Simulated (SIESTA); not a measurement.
NiO2:

```
Ni O
1.0
     2.79878    0.00000    0.00000
    -1.39939    2.42382    0.00000
     0.00000    0.00000    4.61827
Ni O
1 2
Direct
  0.00000 0.00000 0.50000
  0.33333 0.66667 0.29396
  0.66667 0.33333 0.70604
```

The cell comes from a database or a generator and needn't be the stable form of this composition.

```yaml
Program: SIESTA 5.4.2
Task: single point
Functional: PBE
Potentials_or_basis: PseudoDojo 0.4 standard (PBE files)
Basis: DZP (energy shift 0.002 Ry)
Grid_cutoff: 800 Ry
Energy_shift: 0.002 Ry
k_mesh: 11 × 11 × 6
Occupations: fermi-dirac, width 0.05 eV
Spin: collinear spin, ferromagnetic start
Starting_moments: "[1.0, 0.0, 0.0] μB"
```

On this cell: pressure 5.6 GPa; largest force 0.447 eV/Å; net moment 0.00 μB per cell; band gap on the k mesh 0.88 eV, indirect (least direct gap 1.14 eV).

The same run follows on a disturbed copy (atoms moved at random, drawn with an rms of 0.05 Å):

```
CELL_PARAMETERS angstrom
2.79878 0.00000 0.00000
-1.39939 2.42382 0.00000
0.00000 0.00000 4.61827
ATOMIC_POSITIONS crystal
Ni 0.02051 0.02533 0.49286
O 0.32709 0.67812 0.29194
O 0.68161 0.33238 0.71194
```

Question: What changes?

Answer: The energy moves by +23.7 meV/atom; pressure 3.9 GPa; largest force 1.747 eV/Å; net moment 0.00 μB per cell; band gap on the k mesh 0.78 eV, indirect (least direct gap 1.05 eV).

Forces on the atoms (eV/Å):
```
Ni  -0.441 -1.084  1.298
O    0.755  0.406 -0.841
O   -0.313  0.677 -0.457
```

Stress tensor (GPa, compression positive):
```
 5.61 -2.15 -5.15
-2.15  5.00  1.56
-5.15  1.56  1.16
```

Caveats: semicore shells carry a single zeta, which can move pressures by several GPa and volumes by a few percent; an odd mesh through Γ misses points on the zone boundary, where band edges often lie; the basis of atomic orbitals isn't converged, which shifts pressures, moduli and gaps.

Run times: of two timed runs behind this (PBE single point; inputs of 3 atoms), the shorter took 1.7 min of wall time and the longer 1.9 min, on one thread of Arm Neoverse V1. Launch command of the longer: `siesta < NiO2.fdf > NiO2.out 2>&1`. The hosts were shared with other jobs, which can slow a run.
